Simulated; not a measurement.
Geometry optimisation: input, command and trajectory.

```yaml
crystal:
  lattice:
    - [-1.374219768, 1.9628340131, 4.1328399497]
    - [1.374219768, -1.9628340131, 4.1328399497]
    - [1.374219768, 1.9628340131, -4.1328399497]
  atoms:
    - { symbol: Mo, position: [0.0, 0.0, 0.0] }
    - { symbol: Pt, position: [0.3368225628, 0.3368225628, 0.0] }
    - { symbol: Pt, position: [0.6631774372, 0.6631774372, 0.0] }
basis:
  ecutwfc: 420
kpoints:
  mp_grid: { grid: [18, 18, 18] }
hamiltonian:
  xc: pbesol
scf:
  occupations: { method: gaussian, width: 0.1 }
output:
  forces: true
  stress: true
  eigenvalues: true
relax:
  adjacent_minimum: "off"
  f_tol: 0.01
  max_steps: 60
  cell: { stress_tol: 0.1 }
```

```bash
dft run input.yaml --threads 1 --pin off --max-ram 2560MiB --backend cpu --events-out ev --progress --plain --runs-dir out
```

All numbers below come from DFT PBEsol, scalar-relativistic, plane waves, PAW.

Of 4 frames 3 are shown, positions in Å and forces in eV/Å; the SCF threshold varies from step to step. Steps run on the plane waves of an earlier cell, with a Pulay correction in the pressure. The basis is chosen afresh for the last frame, the zero of the energies, and at times for earlier ones too; energy and pressure can step there, also at an unchanged geometry. Where two frames share a geometry here, they differ by under 2 meV/atom and 0.3 GPa.

```xyz
3
Lattice="-1.3742 1.9628 4.1328 1.3742 -1.9628 4.1328 1.3742 1.9628 -4.1328" Properties=species:S:1:pos:R:3:forces:R:3 pbc="T T T" step=1 free_energy_over_end_meV_per_atom=0.07 pressure_GPa=0.09
Mo    0.0000    0.0000    0.0000    0.0000    0.0000    0.0000
Pt    0.0000    0.0000    2.7841    0.0000    0.0000   -0.0342
Pt    0.0000    0.0000    5.4816    0.0000    0.0000    0.0342
3
Lattice="-1.3712 1.9687 4.1325 1.3712 -1.9687 4.1325 1.3712 1.9687 -4.1325" Properties=species:S:1:pos:R:3:forces:R:3 pbc="T T T" step=2 free_energy_over_end_meV_per_atom=0.05 pressure_GPa=-0.19
Mo    0.0000    0.0000    0.0000    0.0000    0.0000    0.0000
Pt    0.0000    0.0000    2.7810    0.0000    0.0000    0.0313
Pt    0.0000    0.0000    5.4840    0.0000    0.0000   -0.0313
3
Lattice="-1.3723 1.9665 4.1313 1.3723 -1.9665 4.1313 1.3723 1.9665 -4.1313" Properties=species:S:1:pos:R:3:forces:R:3 pbc="T T T" step=4 free_energy_over_end_meV_per_atom=0.00 pressure_GPa=0.02
Mo    0.0000    0.0000    0.0000    0.0000    0.0000    0.0000
Pt    0.0000    0.0000    2.7814    0.0000    0.0000   -0.0001
Pt    0.0000    0.0000    5.4811    0.0000    0.0000    0.0001
```

Time: 3.1 min on 1 thread of Intel(R) Xeon(R) Platinum 8488C (Sapphire Rapids) (shared host), peak memory 1.1 GiB.

Spin–orbit coupling is left out, which can shift energies with elements as heavy as these.